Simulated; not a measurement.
KCaCl₃ (Pm-3m) from a database of computed structures, relaxed with r2SCAN, was run in a PAW code under altered settings. All numbers are computed, without spin polarisation but where a row says otherwise.

```
CELL_PARAMETERS angstrom
5.34938 0.00000 0.00000
0.00000 5.34938 0.00000
0.00000 0.00000 5.34938
ATOMIC_POSITIONS crystal
K 0.00000 0.00000 0.00000
Ca 0.50000 0.50000 0.50000
Cl 0.00000 0.50000 0.50000
Cl 0.50000 0.00000 0.50000
Cl 0.50000 0.50000 0.00000
```

The base run's other keys:
```yaml
kpoints:
  mp_grid: { grid: [2, 2, 2] }
hamiltonian:
  xc: hse06
scf:
  occupations: { method: fixed }
  n_extra_bands: 5
```

It takes 11 iterations with 2945 plane waves at 420 eV and 4 k points, and leaves a mean stress of +0.63 GPa. The gap over this mesh is 6.088 eV. It ran on 4 threads of Arm Neoverse V1, on a shared host.

Outcomes, with energy and stress as changes against the base:
```tsv
setting	outcome	ΔF (meV/atom)	Δ mean stress (GPa)	gap on the mesh (eV)	iterations	wall time
PBE hybrid, exx coeff 0.1, omega 0.3 1/Å	converged	–	+0.2	5.218	9	6 s
PBE hybrid, exx coeff 1.5, unscreened	refused	–	–	–	–	0.03 s
scf.occupations: methfessel_paxton 0.001	converged	0.0	0.0	6.088	11	6.6 s
```
A dash marks a value that wasn't obtained or can't be compared. Stress is positive in compression. The base took 6.4 s. The base's mesh is coarse for a hybrid, so its own values aren't converged.

- PBE hybrid, exx coeff 0.1, omega 0.3 1/Å. That is 10 % exact exchange, screened with ω = 0.3 1/Å, against HSE06's 25 % screened at 0.208 1/Å. The mean stress moves by +0.2 GPa and the gap on the mesh by -0.870 eV (to 5.218). Totals of different functionals aren't comparable.
- PBE hybrid, exx coeff 1.5, unscreened. It is rejected at once. Error: invalid value for `hamiltonian.xc.exx.coeff`: must be finite and in (0, 1]; got 1.5

Within 1 meV an atom, 0.1 GPa and 0.005 eV of the base stay: scf.occupations: methfessel_paxton 0.001.

The program warns that its thresholds are loose for a hybrid's stress.

The meshes of the hybrids are coarse, so their gaps aren't converged to the digits shown.
